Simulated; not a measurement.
# Two states of GdSn$_{3}$

```
CELL_PARAMETERS angstrom
4.65247 0.00000 4.65247
0.00000 4.65247 0.00000
4.65247 0.00000 -4.65247
ATOMIC_POSITIONS crystal
Sn 0.25000 0.50000 0.75000
Sn 0.75000 0.50000 0.25000
Sn 0.00000 0.00000 0.50000
Sn 0.50000 0.00000 0.00000
Sn 0.25000 0.50000 0.25000
Sn 0.75000 0.50000 0.75000
Gd 0.00000 0.00000 0.00000
Gd 0.50000 0.00000 0.50000
```

Level: PBE; 420 eV; 3×4×3 (shifted by 0, 0.5, 0 steps) mesh; fermi-dirac occupations (width 0.1 eV); the program, fixed geometry.

State A: Gd7 down, Gd8 up (collinear spin). State B: Gd7 up, Gd8 up (collinear spin).

**Question.** Which state is lower, and how do they differ?

**Answer.** They are level within 1 meV an atom.

| state | free energy (meV/atom) | largest moment in a small sphere (μB) | net moment (μB/cell) | gap on mesh (eV) | pressure (GPa) | largest force (eV/Å) |
| --- | --- | --- | --- | --- | --- | --- |
| A | 0.0 | 6.90 | 0.00 | metal | 3.4 | 0.00 |
| B | 0.6 | 6.87 | 13.67 | metal | 3.4 | 0.00 |

Origin: a database entry at a rescaled volume. Caveats: the k mesh is coarse if the cell is a metal; f shells without a U or exact exchange are poorly placed.

Time and hardware: of two timed runs behind this (inputs of 8 atoms), the shorter needed 85 s of wall time and the longer 3 min, on one thread (processor not recorded). The program was a development build.
